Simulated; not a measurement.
A crystal relaxed with r2SCAN has space group I-4m2 (No. 119) and a = 9.148 Å, c = 12.789 Å.

| atom | site | x | y | z |
| --- | --- | --- | --- | --- |
| In | 4e | 0.0000 | 0.0000 | 0.2476 |
| Xx | 2d | 0.5000 | 0.0000 | 0.2500 |
| Xx | 8g | 0.2739 | 0.7261 | 0.5000 |
| Te | 8i | 0.0000 | 0.2699 | 0.1423 |
| Te | 8i | 0.0000 | 0.2493 | 0.6189 |

With r2SCAN the valence top lies at S₀–Γ (0.80 of the way from S₀) and the conduction bottom at Γ, 0.38 eV higher; the smallest vertical gap, at Γ, is 0.40 eV. Least and direct gap differ so little that the kind isn't settled. With HSE06 the valence top lies at S₀–Γ (0.80 of the way from S₀) and the conduction bottom at Γ, 0.75 eV higher; the smallest vertical gap, at Γ, is 0.76 eV. Least and direct gap differ so little that the kind isn't settled. Meshes: r2SCAN 4×4×4, HSE06 2×2×2.

Task: Which element is Xx?
A. Cd
B. Hg
C. Zn
D. Mg

Result: B. Xx is Hg: In2Hg5Te8 (I-4m2) from a database of computed structures. In is surrounded by 4 Te at 2.81–2.85 Å; Hg is surrounded by 4 Te at 2.84 Å; Hg is surrounded by 4 Te at 2.78–2.94 Å; Te is surrounded by 2 Hg at 2.78 Å and 1 In at 2.81 Å; Te is surrounded by 3 Hg at 2.84–2.94 Å and 1 In at 2.85 Å.

Calculated for a static, non-magnetic cell.

Spin-orbit coupling is left out; in compounds of Pb, Bi, Tl or Hg it can lower a gap by up to about 1 eV, split its edges or invert the bands.

Where an edge lies off the special points, it is a point of the mesh or the k point where a search put PBE's edge or least direct gap, reused for the other functionals, whose own edges may lie a little apart.

The meshes of the hybrids are coarse, so their gaps aren't converged to the digits shown.

Wall-clock times with 15 atoms in the input: r2SCAN single point, 27 s; PBE band structure, 31 s; r2SCAN relaxation, 59 s; PBE relaxation, 81 s; HSE06 single point, 3 min. They ran on one NVIDIA H100 GPU, with 2 threads of AMD EPYC 7R13 (Zen 3). Each time covers all that its run computed. The hosts were shared, and the program was a development build.
